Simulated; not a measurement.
# GaP (P6_3mc): single point with PBE

Aim: the single point of GaP with PBE.

Program: an electronic-structure code. These are calculated values, not measurements. Logs are shortened: lines on timing, memory, paths and dates and some standing lists are left out, and cuts for length are marked.

## 1. Starting point

It takes space group P6_3mc (No. 186, hexagonal). Conventional cell: a = 3.842 Å, b = 3.842 Å, c = 6.333 Å, α = 90.00°, β = 90.00°, γ = 120.00°. Ga (site symmetry 3m) has 4 P at 2.36 to 2.37 Å as nearest neighbours. P (site symmetry 3m) has 4 Ga at 2.36 to 2.37 Å as nearest neighbours.

Measurements of this composition are mostly on another form, of space group No. 216.

## 2. Single point, PBE

input.yaml reads:

```yaml
crystal:
  lattice:
    - [3.8417188846, 0.0, 0.0]
    - [-1.9208594423, 3.3270261483, 0.0]
    - [0.0, 0.0, 6.33293273]
  atoms:
    - { symbol: Ga, position: [0.3333333333, 0.6666666667, 5.449e-05] }
    - { symbol: Ga, position: [0.6666666667, 0.3333333333, 0.50005449] }
    - { symbol: P, position: [0.3333333333, 0.6666666667, 0.37394551] }
    - { symbol: P, position: [0.6666666667, 0.3333333333, 0.87394551] }
hamiltonian:
  xc: pbe
  pseudopotentials: { kind: paw }
kpoints:
  mp_grid: { grid: [8, 8, 4] }
scf:
  occupations: { method: fermi_dirac, width: 0.05 }
basis:
  ecutwfc: "350 eV"
output:
  forces: true
  stress: true
  eigenvalues: true
  write_density: true
  write_potential: true
  elf: true
  volumetric_format: npy
```

Potentials or basis: built-in PAW.

Launch:

```sh
> dft run input.yaml --threads 2 --pin off --max-ram 5120MiB --backend cpu --events-out ev --progress --plain --runs-dir out
```

What it wrote:

```text
Warning: basis.ecutwfc = 350 eV is below the records' recommended 420 eV, and the density's cutoff is lower with it unless basis.ecutrho_ratio is high enough to keep the records' density cutoff: compare with a run at a higher cutoff
Warning: RAYON_NUM_THREADS=2 ignored (pool sized by the plan → 2); use --threads N
Engine: dft, x86_64-unknown-linux-gnu
Pseudopotentials: kind: paw
Pseudopotential: Ga, paw, valence charge 13, recommended cutoff 420 eV (normal), Ga.paw
Pseudopotential: P, paw, valence charge 5, recommended cutoff 420 eV (normal), P.paw
Functional definition: PBE
  parameter kappa = 0.804
  parameter beta = 0.06672455060314922
  exchange = pbe_x(kappa = kappa, mu = beta*pi^2/3)
  correlation = pbe_c(beta = beta)
Crystal: 4 atoms, lattice volume = 80.944 Å³
Basis set: ecut = 350 eV, 1189 PW (Γ), exchange–correlation on 48×48×80 points (8 copies of the dense FFT grid, shifted against one another)
Bands: 22, of which v1, the nominal top of the filled ones, is band 18 counted from 1 (17 counted from 0)
Symmetry: 12 space group operations
Space group: P63mc (ITA 186), of the structure as read, at distance tolerance 4.3e-5 Å
k-points: 30 of 256 (time reversal used)
Non-local potential: Ga, projectors of the file, l = 0: 2, l = 1: 2, l = 2: 3, l = 3: 1
Non-local potential: P, projectors of the file, l = 0: 2, l = 1: 2, l = 2: 2
PAW form: soft (Blöchl's): semilocal exchange-correlation on the pseudo side does not see the compensation charge
PAW one-centre angular grid: Ga, 590 points (default); XC on 64 Gauss nodes
PAW one-centre angular grid: P, 110 points (default); XC on 64 Gauss nodes
Initial density: superposition of atomic densities (neutral atoms: chi_scale 0, normalization atom), corrected by the library's trained network
Initial wavefunctions: pseudopotential atomic-orbital guess
Functional: x = pbe(κ = 0.804, μ = 0.2195149727645171), c = pbe(β = 0.06672455060314922)
SCF iter   1: F=—  HF=-9079.036345 eV  |F-HF|=—  |Δ(HF+E_count)|=         —  Δρ=1.55e-3  dr2=2.46e-3  ethr=1.77e-3  ⟨swp⟩=6.1  Hψ=3297  notcnv=0
preconditioner: auto → Resta (q_TF=auto, 2.384 Å⁻¹)  ε∞=4.2  [insulator: Δε(μ)=1.358 eV  Ē_g=13.919 eV  σ=0.050 eV  W_gap=1.00  n_scr=22 (ndim 8)  ℏωp=24.8 eV  f_vac=0.022  D(μ)=0.00/eV (n_scr^D=0)  ε∞_Penn≈4.2]
SCF iter   2: F=—  HF=-9079.033145 eV  |F-HF|=—  |Δ(HF+E_count)|=   3.20e-3  Δρ=8.03e-4  dr2=4.57e-4  ethr=6.84e-6  ⟨swp⟩=2.8  Hψ=1518  notcnv=0
SCF iter   3: F=—  HF=-9079.033119 eV  |F-HF|=—  |Δ(HF+E_count)|=   2.57e-5  Δρ=3.60e-4  dr2=1.20e-4  ethr=1.27e-6  ⟨swp⟩=2.0  Hψ=1141  notcnv=0
SCF iter   4: F=—  HF=-9079.033166 eV  |F-HF|=—  |Δ(HF+E_count)|=   4.68e-5  Δρ=1.61e-4  dr2=1.87e-5  ethr=3.32e-7  ⟨swp⟩=2.2  Hψ=939  notcnv=0
SCF iter   5: F=—  HF=-9079.033203 eV  |F-HF|=—  |Δ(HF+E_count)|=   3.73e-5  Δρ=5.26e-5  dr2=1.90e-6  ethr=5.19e-8  ⟨swp⟩=2.0  Hψ=1203  notcnv=0
SCF iter   6: F=—  HF=-9079.033204 eV  |F-HF|=—  |Δ(HF+E_count)|=   5.02e-7  Δρ=1.65e-5  dr2=1.50e-7  ethr=5.28e-9  ⟨swp⟩=2.0  Hψ=1198  notcnv=0
SCF iter   7: F=-9079.033204 eV  HF=-9079.033204 eV  |F-HF|=4.91e-9  |Δ(HF+E_count)|=   3.13e-8  Δρ=3.67e-6  dr2=6.49e-9  ethr=2.78e-10  ⟨swp⟩=10.5  Hψ=4941  notcnv=0
SCF 1 converged in 7 iterations: F = -9079.033204 eV  dr2 = 6.49e-9
SCF converged after 7 iterations
Free energy (F): -9079.033204 eV
Harris-Foulkes:  -9079.033204 eV  (|F-HF|=4.91e-9)
Internal energy: -9079.033204 eV  (E = F + TS)
E sigma→0 (E₀):  -9079.033204 eV
Entropy (-TS):   -0.000000 eV (-0.000 meV/atom)
Fermi energy:    7.883222 eV
--- Per-component energies (eV) ---
  E_band       = -116.677202
  E_kinetic    = 372.582275
  E_local      = -4405.859734  (includes V_loc(G=0)·N_el)
  E_nonlocal   = 918.286696
  E_hartree    = 2037.729732
  E_xc         = -261.537479
  E_vxc        = -238.040420  (∫ρ·V_xc dr)
  E_paw        = -5117.301044  (= ΣΔE_a)
  E_vpaw       = -839.114731  (= ΣTr[D̂ρ^β])
  E_aug_tail   = 0.002709  (compensation charges beyond the density's cutoff)
  E_ewald      = -2622.936358
  E_smearing   = -0.000000  (= −TS)
  E_closure    = 0.000000  (closes the sum)
  Σ components = -9079.033204   (vs F -9079.033204, Δ=0.00e0)
--- Forces (eV/Å), atoms counted from 1 ---
  atom   1  Ga     0.00000000    -0.00000000     0.00307250
  atom   2  Ga    -0.00000000     0.00000000     0.00307250
  atom   3  P     -0.00000000    -0.00000000    -0.00307247
  atom   4  P     -0.00000000     0.00000000    -0.00307247
  max |Σ_I F_I| component: 6.71e-8 eV/Å
--- Stress (GPa, compression-positive) ---
        2.537147       0.000000       0.000000
        0.000000       2.537147       0.000000
        0.000000       0.000000       2.503162
  P = ⅓ Tr σ = 2.5258 GPa (25.258 kbar)
--- Band table (eV; the first three rows and the last of 30) ---
  k-point 0: bands = ["-7.5413", "-7.4584", "-7.4537", "-7.4537", "-7.4393", "-7.4393", "-7.3686", "-7.3686", "-7.3485", "-7.3485", "-5.4163", "-3.3633", "0.4363", "5.9452", "5.9452", "7.0061", "7.1884", "7.1884", "8.5564", "9.0333", "10.8376", "10.8376"]
  k-point 1: bands = ["-7.5297", "-7.4716", "-7.4522", "-7.4522", "-7.4420", "-7.4420", "-7.3654", "-7.3654", "-7.3510", "-7.3510", "-5.2164", "-3.8511", "1.2945", "5.3870", "6.0921", "6.0921", "6.9576", "6.9576", "8.7584", "9.8955", "11.0488", "11.0488"]
  k-point 2: bands = ["-7.5015", "-7.5015", "-7.4477", "-7.4477", "-7.4477", "-7.4477", "-7.3578", "-7.3578", "-7.3578", "-7.3578", "-4.6472", "-4.6472", "3.1671", "3.1671", "6.4854", "6.4854", "6.4854", "6.4854", "9.3308", "9.3308", "11.6024", "11.6024"]
  k-point 29: bands = ["-7.5528", "-7.5528", "-7.4192", "-7.4192", "-7.4159", "-7.4159", "-7.3656", "-7.3656", "-7.3567", "-7.3567", "-2.6886", "-2.6886", "0.5153", "0.5153", "3.4106", "3.4106", "5.4026", "5.4026", "9.6390", "9.6390", "12.0663", "12.0663"]
```

Wall time 0.85 s (2 threads of AMD EPYC 9B45 (Zen 5), shared host); peak memory 0.41 GiB.

Results:

```
Free energy            : -9079.0332 eV
Pressure               : 2.5 GPa
Largest force          : 0.003 eV/Å
Band gap on the k mesh : 1.37 eV, direct
```

Forces on the atoms (eV/Å):
```
Ga   0.000  0.000  0.003
Ga   0.000  0.000  0.003
P    0.000  0.000 -0.003
P    0.000  0.000 -0.003
```

Caveat: the pressure holds a Pulay correction of +0.6 GPa for the finite cutoff; the cutoff lies under the one recommended for these potentials. A hybrid or GW would open this gap; PBE tends to underestimate it.
